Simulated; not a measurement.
CaMn2As2

Method: PBE, scalar-relativistic; collinear spin; PAW, 420 eV, 8×8×4 k-mesh, Gaussian smearing of 0.05 eV; PAW files: the program's generated set soft_2.

```xyz
5
Lattice="3.9819 0.0000 0.0000 -1.9910 3.4485 0.0000 0.0000 0.0000 7.0012" Properties=species:S:1:pos:R:3 pbc="T T T"
As    1.9910    1.1495    5.1015
As    0.0000    2.2990    1.8997
Ca    0.0000    0.0000    0.0000
Mn    0.0000    2.2990    4.3055
Mn    1.9910    1.1495    2.6957
```

The chain of runs began from a structure of the Materials Project database, expanded in volume; all values here are this work's own. Such entries can be computed or ordered models and not known phases.

The geometry is fixed. Moments are started on Mn in several ways. Signs follow the order of those atoms. q is the propagation vector of an order in a doubled cell, in units of this cell's reciprocal vectors; doubled cells take an equivalent mesh or are counted from a ferromagnetic run in the same cell, unless said otherwise. Energies count from the first row, the state in which the cell was relaxed.

The starts:
- ferromagnetic
- no spin polarisation
- antiferromagnetic in the cell, signs +-
- antiparallel, q = (0, 0, 1/2), signs ++--
- antiparallel, q = (0, 1/2, 0), signs ++--
- antiparallel, q = (0, 1/2, 1/2), signs ++--
- small parallel moments

(1) Which start ends lowest, and how far above it lies the solution without spin polarisation?

Answer:

(1) Lowest: antiferromagnetic in the cell, signs +-. Without spin polarisation the energy is 256 meV/atom higher.

```json
{"start": "ferromagnetic", "largest typed moment (μB)": "3.50", "ΔE (meV/atom)": "0.0", "gap on the mesh (eV)": "metal", "P (GPa)": "0.0", "final spin moments (μB)": "As -0.09; Mn 2.47"}
{"start": "no spin polarisation", "largest typed moment (μB)": "0.00", "ΔE (meV/atom)": "182.9", "gap on the mesh (eV)": "metal", "P (GPa)": "-6.6", "final spin moments (μB)": "none"}
{"start": "antiferromagnetic in the cell, signs +-", "largest typed moment (μB)": "3.50", "ΔE (meV/atom)": "-73.2", "gap on the mesh (eV)": "metal", "P (GPa)": "4.9", "final spin moments (μB)": "Mn 3.13, -3.13"}
{"start": "antiparallel, q = (0, 0, 1/2), signs ++--", "largest typed moment (μB)": "3.50", "ΔE (meV/atom)": "-14.5", "gap on the mesh (eV)": "metal", "P (GPa)": "0.4", "final spin moments (μB)": "As -0.09, 0.09; Mn 2.55, -2.55"}
{"start": "antiparallel, q = (0, 1/2, 0), signs ++--", "largest typed moment (μB)": "3.50", "ΔE (meV/atom)": "-10.8", "gap on the mesh (eV)": "metal", "P (GPa)": "3.1", "final spin moments (μB)": "Mn 2.85, -2.85"}
{"start": "antiparallel, q = (0, 1/2, 1/2), signs ++--", "largest typed moment (μB)": "3.50", "ΔE (meV/atom)": "-17.5", "gap on the mesh (eV)": "metal", "P (GPa)": "3.0", "final spin moments (μB)": "Mn 2.84, -2.84"}
{"start": "small parallel moments", "largest typed moment (μB)": "0.50", "ΔE (meV/atom)": "0.0", "gap on the mesh (eV)": "metal", "P (GPa)": "0.0", "final spin moments (μB)": "As -0.09; Mn 2.47"}
```

The program noted a lower state or an instability beside: ferromagnetic; antiparallel, q = (0, 0, 1/2), signs ++--; antiparallel, q = (0, 1/2, 0), signs ++--; antiparallel, q = (0, 1/2, 1/2), signs ++--; small parallel moments. The lower rows of the table may be what it saw.

The doubled cells keep the moments of one cell parallel, so none builds on the lowest order.

The atoms aren't at rest in: no spin polarisation (forces up to 1.00 eV/Å); antiferromagnetic in the cell, signs +- (forces up to 0.37 eV/Å); antiparallel, q = (0, 0, 1/2), signs ++-- (forces up to 0.16 eV/Å); antiparallel, q = (0, 1/2, 0), signs ++-- (forces up to 0.34 eV/Å); antiparallel, q = (0, 1/2, 1/2), signs ++-- (forces up to 0.32 eV/Å), so relaxing would lower these rows.

The cell was relaxed in the state of the first row, and its shape doesn't suit: antiferromagnetic in the cell, signs +- (uneven stress of 3.2 GPa).

Without spin polarisation the pressure is 11.5 GPa lower than in the lowest state, so the magnetic solution wants the larger cell.

Relaxed again in its lowest state, the crystal takes 20.78 Å³/atom against the 19.23 of these rows, with moments up to 3.48 μB, and lies 110 meV/atom under the first row.

Without a U such compounds often come out with 3d moments too small and a gap closed that the real crystal has.

Only orders that fit these small cells were tried, so the real crystal's order may be another.

Site moments are of spin, integrated over atomic spheres.

The state of the open shells isn't shown to be the lowest.

Run times: 8 of the runs behind this (inputs of 5 to 10 atoms) needed 2.4 s to 2.4 min of wall time each (median 24 s), on 4 threads of Arm Neoverse V1. Among them: PBE single point (6 runs, 5 to 10 atoms), 2.4 s to 2.4 min each; PBE cell relaxation (5 atoms), 27 s. Launch command: `dft run input.yaml --threads 4 --pin off --max-ram 7168MiB --backend cpu --events-out ev --progress --plain --runs-dir out`. The times give a sense of scale, and aren't a controlled comparison. The hosts were shared, so the times are rough. The program was a development build.
